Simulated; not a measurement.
# PbO2 (Fm-3m): notebook

One crystal, PbO2, is run at these levels: LDA; tasks: single point, equation of state.

All numbers are computed with an electronic-structure code; they aren't measurements. Logs are shortened: lines on timing, memory, paths and dates and some standing lists are left out, and cuts for length are marked.

**1. The structure**

It takes space group Fm-3m (No. 225, cubic). The conventional cell has a = 5.404 Å, b = 5.404 Å, c = 5.404 Å, α = 90.00°, β = 90.00°, γ = 90.00°. Pb (site symmetry m-3m) has 8 O at 2.34 Å as nearest neighbours. O (site symmetry -43m) has 4 Pb at 2.34 Å as nearest neighbours.

The cell comes from a database or a generator and needn't be the stable form of this composition.

**2. Single point, LDA, 12.36 Å³/atom (volume scaled by 0.94)**

Contents of input.yaml:

```yaml
crystal:
  lattice:
    - [0.0, 2.6468338291, 2.6468338291]
    - [2.6468338291, 0.0, 2.6468338291]
    - [2.6468338291, 2.6468338291, 0.0]
  atoms:
    - { symbol: Pb, position: [0.0, 0.0, 0.0] }
    - { symbol: O, position: [0.75, 0.75, 0.75] }
    - { symbol: O, position: [0.25, 0.25, 0.25] }
kpoints:
  mp_grid: { grid: [9, 9, 9] }
scf:
  occupations: { method: fermi_dirac, width: 0.05 }
hamiltonian:
  xc: lda
  pseudopotentials: { kind: all_electron, lapw: { basis_error: 0.002 } }
output:
  forces: true
  stress: true
  eigenvalues: true
```

Potentials or basis: all-electron LAPW, scalar-relativistic.

Launch:

```bash
$ dft run input.yaml --threads 2 --pin off --max-ram 8192MiB --backend cpu --events-out ev --progress --plain --runs-dir out
```

Output:

```text
Warning: RAYON_NUM_THREADS=2 ignored (pool sized by the plan → 2); use --threads N
LAPW: plane waves up to 8.937 Å⁻¹, error target 2.0e-3 eV per atom; small_component_spin mean_spin; O in spheres of 1.006 Å, 8 of its electrons in bands, Dirac shells []; Pb in spheres of 1.286 Å, 46 of its electrons in bands, Dirac shells [] (how accurate: hamiltonian.pseudopotentials.lapw.basis_error, Limitations)
Engine: dft, aarch64-unknown-linux-gnu
Pseudopotentials: kind: all_electron
Pseudopotential: Pb, LAPW, valence charge 46, lapw/all_electron/scalar/gaussian/Pb, Koelling and Harmon's equation, gaussian nucleus
Pseudopotential: O, LAPW, valence charge 8, lapw/all_electron/scalar/gaussian/O, Koelling and Harmon's equation, gaussian nucleus
Functional definition: SPW92
  exchange = slater_x
  correlation = pw_c
Crystal: 3 atoms, lattice volume = 37.086 Å³
Basis set: ecut = 304.3055256854587 eV, 459 PW (Γ), exchange–correlation at level 2
Bands: 38, of which v1, the nominal top of the filled ones, is band 31 counted from 1 (30 counted from 0)
Symmetry: 48 space group operations
Space group: Fm-3m (ITA 225), of the structure as read, at distance tolerance 3.3e-5 Å
k-points: 35 of 729
Non-local potential: Pb, projectors of the file, none
Non-local potential: O, projectors of the file, none
Initial density: superposition of atomic densities (chi_scale 0.1, normalization cell, long waves kept (reshape's long-wave potential 0.00 eV rms))
Initial wavefunctions: plane waves of lowest kinetic energy (no species holds an atomic orbital)
Functional: x = slater, c = lda
iter 1 solved again at ethr=7.91e-3 eV; its pass at ethr=1.00e-1 eV (dr2=4.91e0 eV) is discarded
SCF iter   1: F=—  HF=-571835.332379 eV  |F-HF|=—  |Δ(HF+E_count)|=         —  Δρ=1.03e-1  dr2=4.90e0  ethr=7.91e-3  ⟨swp⟩=2.0  Hψ=8131  notcnv=0
preconditioner: auto → none  [insulator: Δε(μ)=0.996 eV  Ē_g=20.623 eV  σ=0.050 eV  W_gap=0.83  n_scr=14 (ndim 8)  ℏωp=31.1 eV  f_vac=0.109  D(μ)=0.05/eV (n_scr^D=0)  ε∞_Penn≈3.3]
iter 2 solved again at ethr=7.87e-4 eV; its pass at ethr=7.91e-3 eV (dr2=4.88e-1 eV) is discarded
SCF iter   2: F=—  HF=-571833.482504 eV  |F-HF|=—  |Δ(HF+E_count)|=    1.85e0  Δρ=3.55e-2  dr2=4.88e-1  ethr=7.87e-4  ⟨swp⟩=2.0  Hψ=6586  notcnv=0
SCF iter   3: F=—  HF=-571832.603392 eV  |F-HF|=—  |Δ(HF+E_count)|=   8.79e-1  Δρ=1.22e-2  dr2=6.56e-2  ethr=7.87e-4  ⟨swp⟩=3.0  Hψ=4038  notcnv=0
SCF iter   4: F=—  HF=-571832.580812 eV  |F-HF|=—  |Δ(HF+E_count)|=         —  Δρ=9.31e-4  dr2=3.57e-4  ethr=1.06e-4  ⟨swp⟩=2.0  Hψ=4005  notcnv=0
the basis was enlarged: its passes take 97.7 KiB over the memory plan, 2 of 2 planned eigensolver slots
SCF iter   5: F=—  HF=-571832.579346 eV  |F-HF|=—  |Δ(HF+E_count)|=   1.47e-3  Δρ=2.32e-4  dr2=2.24e-5  ethr=5.75e-7  ⟨swp⟩=2.0  Hψ=3818  notcnv=0
SCF iter   6: F=—  HF=-571832.579312 eV  |F-HF|=—  |Δ(HF+E_count)|=   3.40e-5  Δρ=8.76e-5  dr2=2.42e-6  ethr=3.61e-8  ⟨swp⟩=2.2  Hψ=3824  notcnv=0
SCF iter   7: F=—  HF=-571832.579310 eV  |F-HF|=—  |Δ(HF+E_count)|=   1.91e-6  Δρ=1.52e-5  dr2=7.61e-8  ethr=3.90e-9  ⟨swp⟩=2.0  Hψ=3818  notcnv=0
SCF iter   8: F=-571832.579310 eV  HF=-571832.579310 eV  |F-HF|=6.98e-10  |Δ(HF+E_count)|=   6.60e-8  Δρ=2.56e-6  dr2=1.91e-9  ethr=1.23e-10  ⟨swp⟩=2.0  Hψ=3818  notcnv=0
SCF 1 converged in 8 iterations: F = -571832.579310 eV  dr2 = 1.91e-9
SCF converged after 8 iterations
Free energy (F): -571832.579310 eV
Harris-Foulkes:  -571832.579310 eV  (|F-HF|=6.98e-10)
Internal energy: -571832.573552 eV  (E = F + TS)
E sigma→0 (E₀):  -571832.576431 eV
Entropy (-TS):   -0.005758 eV (-1.919 meV/atom)
Fermi energy:    14.210984 eV
--- Per-component energies (eV) ---
  E_band       = -7866.892989
  E_kinetic    = 658480.455799
  E_xc         = -10714.873188
  E_electrostatic = -1219598.156164  (all electrons and nuclei)
  E_smearing   = -0.005758  (= −TS)
  E_closure    = 0.000000  (closes the sum)
  E_atoms      = -571814.437412  (free atoms, spherical and without spin; not in F)
  Σ components = -571832.579310   (vs F -571832.579310, Δ=0.00e0)
  Basis errors (estimates in eV, not in F): energy 7.9e-4 per atom: plane waves 7.2e-4 (4.2e-4 summed), levels above the bands 1.3e-153, relativity 1.2e-8, radial functions 6.9e-5, core shells 6.8e-8; eigenvalues (radial functions only) 2.7e-4; not estimated: angular momenta, meshes, grids; target (lapw.basis_error) 2.0e-3; muffin-tin radii O 1.006 Å, Pb 1.286 Å
--- Forces (eV/Å), atoms counted from 1 ---
  atom   1  Pb     0.00000000     0.00000000     0.00000000
  atom   2  O      0.00000000     0.00000000    -0.00000000
  atom   3  O      0.00000000     0.00000000    -0.00000000
  max |Σ_I F_I| component: 3.70e-17 eV/Å
--- Stress (GPa, compression-positive) ---
       -1.351083      -0.000000      -0.000000
       -0.000000      -1.351083       0.000000
       -0.000000       0.000000      -1.351083
  P = ⅓ Tr σ = -1.3511 GPa (-13.511 kbar)
--- Band table (eV; the first three rows and the last of 35) ---
  k-point 0: bands = ["-486.4902", "-486.4902", "-381.0221", "-381.0221", "-381.0076", "-381.0076", "-381.0076", "-123.8587", "-112.9527", "-112.9527", "-112.9527", "-112.9447", "-112.9447", "-112.9447", "-112.9345", "-65.5867", "-65.5867", "-65.5867", "-4.6093", "-1.4668", "-1.4668", "-1.4668", "-1.2308", "-1.1334", "-1.1334", "11.9243", "12.1367", "12.1367", "12.1367", "12.8616", "12.8616", "12.8616", "21.1432", "21.1432", "21.1432", "25.8722", "29.9390", "29.9390"]
  k-point 1: bands = ["-486.4902", "-486.4902", "-381.0221", "-381.0221", "-381.0076", "-381.0076", "-381.0076", "-123.8587", "-112.9527", "-112.9527", "-112.9527", "-112.9447", "-112.9447", "-112.9447", "-112.9345", "-65.5869", "-65.5868", "-65.5868", "-4.4944", "-2.0375", "-1.4476", "-1.4476", "-1.1350", "-1.1350", "-0.6391", "10.6629", "11.9334", "12.0014", "12.0014", "12.8536", "12.8536", "14.1129", "20.8739", "21.4269", "21.4269", "26.8954", "29.8352", "29.8352"]
  k-point 2: bands = ["-486.4902", "-486.4902", "-381.0221", "-381.0221", "-381.0076", "-381.0076", "-381.0076", "-123.8587", "-112.9527", "-112.9527", "-112.9527", "-112.9447", "-112.9447", "-112.9447", "-112.9345", "-65.5872", "-65.5868", "-65.5868", "-4.1999", "-2.5557", "-1.4060", "-1.4060", "-1.1310", "-1.1310", "-0.0807", "9.1919", "11.4854", "11.6910", "11.6910", "12.8135", "12.8135", "15.4945", "20.7128", "22.1833", "22.1833", "28.8089", "29.6494", "29.6494"]
  k-point 34: bands = ["-486.4902", "-486.4902", "-381.0221", "-381.0221", "-381.0076", "-381.0076", "-381.0076", "-123.8587", "-112.9527", "-112.9527", "-112.9527", "-112.9447", "-112.9447", "-112.9447", "-112.9345", "-65.5876", "-65.5875", "-65.5872", "-3.4030", "-3.3296", "-1.2380", "-1.1485", "-1.1106", "-0.2933", "0.1211", "5.7719", "9.0765", "11.0592", "11.7722", "13.7079", "14.1640", "16.7050", "22.3519", "23.4774", "23.5751", "25.5537", "30.3766", "31.5622"]
```

Run time: 8.6 s. Hardware: 2 threads of Arm Neoverse V1, shared host; peak memory 0.34 GiB.

What came out:

| Quantity | Value |
| --- | --- |
| Free energy | -571832.5793 eV |
| Pressure | -1.4 GPa |
| Band gap on the k mesh | none (metal or under the smearing width) |

**3. Single point, LDA, 12.63 Å³/atom (volume scaled by 0.96)**

input.yaml: that of step 2 with these lines changed.

```diff
@@ -2,5 +2,5 @@
   lattice:
-    - [0.0, 2.6468338291, 2.6468338291]
-    - [2.6468338291, 0.0, 2.6468338291]
-    - [2.6468338291, 2.6468338291, 0.0]
+    - [0.0, 2.6654741181, 2.6654741181]
+    - [2.6654741181, 0.0, 2.6654741181]
+    - [2.6654741181, 2.6654741181, 0.0]
   atoms:
```

Potentials or basis: all-electron LAPW, scalar-relativistic.

Launch:

```bash
$ dft run input.yaml --threads 2 --pin off --max-ram 8192MiB --backend cpu --events-out ev --progress --plain --runs-dir out
```

It took 8.1 s on 2 threads of Arm Neoverse V1, shared host; peak memory 0.34 GiB.

It converged, with:

```yaml
Free_energy: -571832.5645 eV
Pressure: -4.6 GPa
Band_gap_on_the_k_mesh: none (metal or under the smearing width)
```

**4. Single point, LDA, 12.89 Å³/atom (volume scaled by 0.98)**

input.yaml: that of step 3 with these lines changed.

```diff
@@ -2,5 +2,5 @@
   lattice:
-    - [0.0, 2.6654741181, 2.6654741181]
-    - [2.6654741181, 0.0, 2.6654741181]
-    - [2.6654741181, 2.6654741181, 0.0]
+    - [0.0, 2.6838572791, 2.6838572791]
+    - [2.6838572791, 0.0, 2.6838572791]
+    - [2.6838572791, 2.6838572791, 0.0]
   atoms:
```

Launch:

```bash
$ dft run input.yaml --threads 2 --pin off --max-ram 8192MiB --backend cpu --events-out ev --progress --plain --runs-dir out
```

Wall time 8 s (2 threads of Arm Neoverse V1, shared host); peak memory 0.34 GiB.

Results (log left out):

| Quantity | Value |
| --- | --- |
| Free energy | -571832.5346 eV |
| Pressure | -7.5 GPa |
| Band gap on the k mesh | none (metal or under the smearing width) |

**5. Single point, LDA, 13.15 Å³/atom**

input.yaml: that of step 4 with these lines changed.

```diff
@@ -2,5 +2,5 @@
   lattice:
-    - [0.0, 2.6838572791, 2.6838572791]
-    - [2.6838572791, 0.0, 2.6838572791]
-    - [2.6838572791, 2.6838572791, 0.0]
+    - [0.0, 2.701992, 2.701992]
+    - [2.701992, 0.0, 2.701992]
+    - [2.701992, 2.701992, 0.0]
   atoms:
```

Launch:

```bash
$ dft run input.yaml --threads 2 --pin off --max-ram 8192MiB --backend cpu --events-out ev --progress --plain --runs-dir out
```

Run time: 7.7 s. Hardware: 2 threads of Arm Neoverse V1, shared host; peak memory 0.34 GiB.

It converged, with:

```
Free energy            : -571832.4913 eV
Pressure               : -10.0 GPa
Band gap on the k mesh : none (metal or under the smearing width)
```

**6. Single point, LDA, 13.41 Å³/atom (volume scaled by 1.02)**

input.yaml: that of step 5 with these lines changed.

```diff
@@ -2,5 +2,5 @@
   lattice:
-    - [0.0, 2.701992, 2.701992]
-    - [2.701992, 0.0, 2.701992]
-    - [2.701992, 2.701992, 0.0]
+    - [0.0, 2.7198865082, 2.7198865082]
+    - [2.7198865082, 0.0, 2.7198865082]
+    - [2.7198865082, 2.7198865082, 0.0]
   atoms:
```

Potentials or basis: all-electron LAPW, scalar-relativistic.

Launch:

```bash
$ dft run input.yaml --threads 2 --pin off --max-ram 8192MiB --backend cpu --events-out ev --progress --plain --runs-dir out
```

Run time: 7.9 s. Hardware: 2 threads of Arm Neoverse V1, shared host; peak memory 0.34 GiB.

It converged, with:

- Free energy: -571832.4364 eV
- Pressure: -12.2 GPa
- Band gap on the k mesh: none (metal or under the smearing width)

**7. Single point, LDA, 13.68 Å³/atom (volume scaled by 1.04)**

input.yaml: that of step 6 with these lines changed.

```diff
@@ -2,5 +2,5 @@
   lattice:
-    - [0.0, 2.7198865082, 2.7198865082]
-    - [2.7198865082, 0.0, 2.7198865082]
-    - [2.7198865082, 2.7198865082, 0.0]
+    - [0.0, 2.7375486038, 2.7375486038]
+    - [2.7375486038, 0.0, 2.7375486038]
+    - [2.7375486038, 2.7375486038, 0.0]
   atoms:
```

Launch:

```bash
$ dft run input.yaml --threads 2 --pin off --max-ram 8192MiB --backend cpu --events-out ev --progress --plain --runs-dir out
```

It took 8.3 s on 2 threads of Arm Neoverse V1, shared host; peak memory 0.34 GiB.

It converged, with:

```
Free energy            : -571832.3713 eV
Pressure               : -14.2 GPa
Band gap on the k mesh : none (metal or under the smearing width)
```

**8. Single point, LDA, 13.94 Å³/atom (volume scaled by 1.06)**

input.yaml: that of step 7 with these lines changed.

```diff
@@ -2,5 +2,5 @@
   lattice:
-    - [0.0, 2.7375486038, 2.7375486038]
-    - [2.7375486038, 0.0, 2.7375486038]
-    - [2.7375486038, 2.7375486038, 0.0]
+    - [0.0, 2.7549856893, 2.7549856893]
+    - [2.7549856893, 0.0, 2.7549856893]
+    - [2.7549856893, 2.7549856893, 0.0]
   atoms:
```

Launch:

```bash
$ dft run input.yaml --threads 2 --pin off --max-ram 8192MiB --backend cpu --events-out ev --progress --plain --runs-dir out
```

Run time: 7.5 s. Hardware: 2 threads of Arm Neoverse V1, shared host; peak memory 0.34 GiB.

It converged, with:

- Free energy: -571832.2972 eV
- Pressure: -15.9 GPa
- Band gap on the k mesh: none (metal or under the smearing width)

**9. Equation of state, LDA**

Potentials or basis: all-electron LAPW, scalar-relativistic.

No new run: the results of the series are fitted here.

Results:

```yaml
Equilibrium_volume: "12.26 Å³/atom (rough: see the caveat)"
Bulk_modulus: 171 GPa (rough)
```

Energy against volume, from the lowest point:
| volume (Å³/atom) | energy (meV/atom) |
| --- | --- |
| 12.362 | 0.00 |
| 12.625 | 4.94 |
| 12.888 | 14.92 |
| 13.151 | 29.32 |
| 13.414 | 47.62 |
| 13.677 | 69.33 |
| 13.940 | 94.02 |

Caveat: the minimum lies near or beyond the end of the volumes run.
